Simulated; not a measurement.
ZrAg, one cell by several methods

```xyz
4
Lattice="3.4825 0.0000 0.0000 0.0000 3.4825 0.0000 0.0000 0.0000 6.6014" Properties=species:S:1:pos:R:3 pbc="T T T"
Zr    1.7413    0.0000    0.9498
Zr    0.0000    1.7413    5.6516
Ag    1.7413    0.0000    4.0505
Ag    0.0000    1.7413    2.5509
```

Atom numbers follow the list: Zr1, Zr2, Ag3, Ag4.

Structure from Materials Project entry mp-11239 (possibly hypothetical), not relaxed further.

All numbers are computed: DFT, LDA, PAW with the program's default frozen-core files, scalar-relativistic; DFT, LDA, all-electron PAW with datasets made for the crystal, scalar-relativistic; DFT, LDA, all-electron LAPW, scalar-relativistic.

For PAW: a Γ-centred 11×11×6 k mesh, Fermi–Dirac smearing of 0.05 eV, cutoff 420 eV, no spin polarisation; the PAW files were made with PBE, and the program remakes their frozen cores for this functional. The crystal-made all-electron datasets (AE datasets) take a cutoff of 260 eV at this cell. LAPW targets a basis error of 0.5 meV/atom. The runs share mesh, smearing and spin set-up. Plane-wave (PAW) pressures include the program's estimate of the Pulay term.

Stress and pressure are positive in compression.

Levels count from the Fermi level.

```
                      quantity     PAW  AE datasets    LAPW
                pressure (GPa)   -7.17        -7.16   -7.16
               stress xx (GPa)   -7.09        -7.08   -7.08
               stress zz (GPa)   -7.33        -7.33   -7.33
        force on Zr1, z (eV/Å)   0.135        0.138   0.138
highest filled level at X (eV)  -1.469       -1.469  -1.469
  lowest empty level at X (eV)   0.702        0.703   0.703
highest filled level at Γ (eV)  -1.475       -1.475  -1.475
  lowest empty level at Γ (eV)   0.774        0.774   0.774
```

Run times: 3 timed runs behind this (inputs of 4 atoms) took 47 s to 3.1 min of wall time each, on one thread of Arm Neoverse V2. Launch command: `dft run input.yaml --threads 1 --pin off --max-ram 4096MiB --backend cpu --events-out ev --progress --plain --runs-dir out`. The hosts were shared, so the times are rough. The program was a development build.
